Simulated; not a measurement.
**K₃LaP₂S₈ — ³³S nuclear quadrupole resonance**

Cell: a Materials Project structure (computed, not necessarily an observed phase), taken as it stands.

```cif
data_K3LaP2S8
_symmetry_space_group_name_H-M 'P2_1/c'
_symmetry_Int_Tables_number 14
_cell_length_a 9.2925
_cell_length_b 17.3806
_cell_length_c 9.7112
_cell_angle_alpha 90.000
_cell_angle_beta 90.595
_cell_angle_gamma 90.000
loop_
_atom_site_label
_atom_site_type_symbol
_atom_site_symmetry_multiplicity
_atom_site_Wyckoff_symbol
_atom_site_fract_x
_atom_site_fract_y
_atom_site_fract_z
K1 K 4 e 0.2687 0.5284 0.9881
K5 K 4 e 0.3787 0.7860 0.8719
K9 K 4 e 0.1288 0.2923 0.1179
La La 4 e 0.2272 0.4868 0.5273
P17 P 4 e 0.9960 0.3987 0.7429
P21 P 4 e 0.5239 0.5990 0.7194
S25 S 4 e 0.3354 0.3441 0.4068
S29 S 4 e 0.5633 0.6252 0.9192
S33 S 4 e 0.9637 0.1247 0.0354
S37 S 4 e 0.0486 0.0152 0.7488
S41 S 4 e 0.5383 0.0185 0.1805
S45 S 4 e 0.3162 0.8699 0.1687
S49 S 4 e 0.2124 0.1151 0.2762
S53 S 4 e 0.8791 0.1718 0.3632
```

One atom of each set is listed.

The numbers come from a DFT calculation (r2SCAN, plane waves and PAW, scalar-relativistic, 500 eV cutoff, Γ-centred 3×2×3 k-points, Fermi–Dirac smearing 0.02 eV).

³³S: I = 3/2, Q = -69.40 mb (year-2017 value). Static lattice, zero field.

Question: At which frequencies do the ³³S NQR lines lie?

Answer: For I = 3/2 there is one line, ν = (|C_Q|/2)(1 + η²/3)^½.

```csv
site,atoms,V_zz (10²¹ V/m²),C_Q (MHz),η,line frequencies (MHz)
S25,4,18.16,-30.5,0.11,15.3
S29,4,19.41,-32.6,0.07,16.3
S33,4,16.40,-27.5,0.10,13.8
S37,4,17.43,-29.2,0.07,14.6
S41,4,17.60,-29.5,0.16,14.8
S45,4,17.83,-29.9,0.09,15.0
S49,4,17.68,-29.7,0.18,14.9
S53,4,19.34,-32.4,0.05,16.2
```

At S25, S29, S33, S37, S41 and S45 and others V_zz points along its bond to P (within 6°) in each case.

Hardware: 4 threads of Intel Xeon Platinum 8259CL CPU @ 2.50GHz (Skylake/Cascade Lake) (x86_64; 4 cores open to the job, memory cap 8.0 GiB, no GPU), a shared host with a load of 0.1 a core. Wall time 3.6 min, CPU time 14 min, peak memory 7 GiB.
